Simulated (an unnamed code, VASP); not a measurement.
**RbCl in VASP and in the unnamed code**

INCAR

```
SYSTEM = RbCl
ALGO = Fast
EDIFF = 1E-6
ENCUT = 520
GGA = CA
ISIF = 2
ISMEAR = 0
LASPH = .TRUE.
LCHARG = .FALSE.
LREAL = .FALSE.
LWAVE = .FALSE.
NBANDS = 15
NELM = 100
PREC = Accurate
SIGMA = 0.05
```

Contents of KPOINTS:

```
k-points
0
G
  6 6 6
  0 0 0
```

POSCAR

```
RbCl
1.0
    4.5437460463      0.0000000000      0.0000000000
    0.0000000000      4.5437460463      0.0000000000
    0.0000000000      0.0000000000      2.9534349301
Rb Cl
1 1
Direct
    0.0000000000      0.0000000000      0.0000000000
    0.5000000000      0.5000000000      0.5000000000
```

Input for the unnamed code:

```yaml
crystal:
  lattice:
    - [4.5437460463, 0.0, 0.0]
    - [0.0, 4.5437460463, 0.0]
    - [0.0, 0.0, 2.9534349301]
  atoms:
    - { symbol: Rb, position: [0.0, 0.0, 0.0] }
    - { symbol: Cl, position: [0.5, 0.5, 0.5] }
basis:
  ecutwfc: 420
kpoints:
  mp_grid: { grid: [6, 6, 6] }
hamiltonian:
  xc: lda
scf:
  occupations: { method: gaussian, width: 0.05 }
output:
  forces: true
  stress: true
  eigenvalues: true
```

Alike in both runs: task single point; functional LDA; k mesh 6 × 6 × 6; occupations gaussian, width 0.05 eV; no spin polarisation.

|  | VASP | unnamed code |
| --- | --- | --- |
| version | VASP 6.6.1 | unnamed code |
| potentials or method | VASP PAW LDA potentials, release 64 (Rb_sv, Cl) | scalar-relativistic, plane waves, PAW |
| plane-wave cutoff (eV) | 520 | 420 |
| valence electrons in the cell | 16 | 16 |

|  | VASP | unnamed code | unnamed code less VASP |
| --- | --- | --- | --- |
| gap on the k mesh at the Fermi level (eV) | 1.40 | 1.38 | -0.014 |
| least direct gap on the mesh (eV) | 1.42 | 1.41 | -0.014 |
| pressure (GPa) | 0.3 | 0.3 | -0.06 |
| largest component of the traceless stress (GPa) | 16.57 | 16.47 | -0.098 |

A k mesh can miss the band edges. LDA gaps usually lie below the measured ones, often by a third to a half.
